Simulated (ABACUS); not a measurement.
## Nb4N3: equation of state with PBE

Crystal: Nb4N3.

```xyz
7
Lattice="-2.2146 2.2146 4.3559 2.2146 -2.2146 4.3559 2.2146 2.2146 -4.3559" Properties=species:S:1:pos:R:3 pbc="T T T"
Nb    0.0000    2.2146    0.0000
Nb    0.0000    0.0000    2.2117
Nb    0.0000    0.0000    6.5001
Nb    2.2146    0.0000    0.0000
N     0.0000    0.0000    0.0000
N     0.0000    2.2146    2.1780
N     2.2146    0.0000    2.1780
```

The cell comes from a database or a generator and needn't be the stable form of this composition.

```json
{
 "Program": "ABACUS 3.10.1",
 "Task": "equation of state",
 "Functional": "PBE",
 "Potentials or basis": "PseudoDojo NC SR 0.4.1 PBE standard",
 "Cutoff": "1143 eV",
 "Density cutoff": "4572 eV",
 "Basis": "plane waves",
 "k mesh": "9 × 9 × 9",
 "Occupations": "fermi-dirac, width 0.05 eV",
 "Spin": "no spin polarisation"
}
```

```
Equilibrium volume                        : 12.00 Å³/atom
Bulk modulus at fixed shape and positions : 285 GPa
Pressure derivative of the bulk modulus   : 4.4
```

Energy against volume, from the lowest point:
```
volume (Å³/atom)  energy (meV/atom)
          11.475              21.89
          11.719               5.93
          11.964               0.00
          12.208               3.06
          12.452              14.18
          12.696              32.52
```

All runs of the series together: 26 min on 4 threads of Intel(R) Xeon(R) Platinum 8259CL CPU @ 2.50GHz (Skylake/Cascade Lake) (shared host).

Caveat: the cell was scaled at fixed shape and fractional positions, which overstates the stiffness of a crystal with free parameters, most of all of layers and chains.
